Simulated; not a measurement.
## Bands of RhPb$_{2}$

```yaml
crystal:
  lattice:
    - [-3.32550, 3.32550, 2.92650]
    - [3.32550, -3.32550, 2.92650]
    - [3.32550, 3.32550, -2.92650]
  atoms:
    - { symbol: Rh, position: [0.25000, 0.25000, 0.00000] }
    - { symbol: Rh, position: [0.75000, 0.75000, 0.00000] }
    - { symbol: Pb, position: [0.65800, 0.15800, 0.81600] }
    - { symbol: Pb, position: [0.15800, 0.34200, 0.50000] }
    - { symbol: Pb, position: [0.34200, 0.84200, 0.18400] }
    - { symbol: Pb, position: [0.84200, 0.65800, 0.50000] }
```

Atom numbers follow the list: Rh1, Rh2, Pb3, Pb4, Pb5, Pb6.

The cell comes from COD entry 1523056, which wasn't checked; take it as a given geometry. It is an old determination, and later ones may differ.

Spin–orbit coupling is left out, though it moves levels of the heavy atoms by tenths of an eV or more.

Level of theory: DFT, PBE, all-electron LAPW, scalar-relativistic.

Numerical set-up: a Γ-centred 7×7×7 k mesh, Fermi–Dirac smearing of 0.08 eV, basis error target 1 meV/atom, no spin polarisation.

Points in fractions of the reciprocal vectors of this cell: Γ (0, 0, 0), X (0, 0, 0.5), M (-0.5, 0.5, 0.5), Z (0.444, 0.444, -0.444), Z0 (-0.444, 0.556, 0.444), P (0.25, 0.25, 0.25). The path joins them by straight lines in the order Γ–X–M–Γ–Z–Z0–M–X–P; legs that retrace an earlier one aren't tabulated. Energies are in eV from the Fermi level.

(1) Metal or insulator at this level of theory?

(2) Tabulate bands 96 to 102, counted from the lowest band of the run, along the path.

## Answers

(1) No gap opens: metallic or semimetallic.

(2) 
```tsv
k (1/Å)	point	band 96	band 97	band 98	band 99	band 100	band 101	band 102
0.00	Γ	-1.32	-1.29	-0.98	-0.84	-0.84	0.22	0.22
0.17		-1.44	-0.92	-0.91	-0.91	-0.28	0.05	0.76
0.33		-1.42	-1.01	-0.90	-0.86	-0.01	0.58	1.48
0.50		-1.41	-1.26	-1.09	-0.89	0.31	1.18	1.26
0.67	X	-1.41	-1.13	-0.90	-0.89	0.61	0.87	1.38
0.84		-1.29	-1.21	-0.98	-0.91	1.07	1.28	1.41
1.00		-1.14	-0.97	-0.85	-0.23	0.68	1.59	2.11
1.17		-1.11	-1.05	-0.68	0.40	0.80	2.23	2.59
1.34	M	-1.10	-1.10	-0.88	0.56	1.63	2.75	2.75
1.57		-1.07	-1.05	-0.50	0.06	0.33	1.85	2.95
1.81		-1.01	-0.98	-0.88	-0.12	-0.05	0.48	2.23
2.04		-0.99	-0.93	-0.63	-0.54	-0.39	0.05	0.83
2.28	Γ	-1.32	-1.29	-0.98	-0.84	-0.84	0.22	0.22
2.52		-1.66	-1.15	-1.12	-0.98	-0.98	0.56	1.38
2.76		-1.63	-1.44	-0.77	-0.63	-0.63	0.39	1.61
3.00		-1.36	-1.26	-0.25	0.03	0.37	0.37	0.78
3.23	Z	-1.13	-1.13	-0.67	0.46	1.43	1.93	1.93
3.55		-1.24	-1.05	-0.92	-0.27	0.02	1.27	2.68
3.86		-1.47	-0.99	-0.99	0.71	0.71	1.21	1.21
4.18		-1.24	-1.05	-0.92	-0.27	0.02	1.27	2.68
4.49	Z0	-1.13	-1.13	-0.67	0.46	1.43	1.93	1.93
4.52		-1.12	-1.12	-0.75	0.50	1.51	2.16	2.16
4.55		-1.11	-1.11	-0.82	0.53	1.57	2.39	2.39
4.58		-1.10	-1.10	-0.86	0.55	1.61	2.61	2.61
4.61	M	-1.10	-1.10	-0.88	0.56	1.63	2.75	2.75
5.28	X	-1.41	-1.13	-0.90	-0.89	0.61	0.87	1.38
5.41		-1.44	-1.38	-1.02	-0.28	0.60	0.68	1.60
5.55		-1.50	-1.32	-0.61	0.41	0.41	0.56	1.35
5.68		-1.65	-1.17	-0.46	0.31	0.49	1.17	1.50
5.82	P	-1.90	-0.83	-0.83	0.38	0.38	2.02	2.02
```

The run behind this (6 atoms in its input) took 2.9 min (wall time) on 2 threads (processor not recorded). The program was a development build.
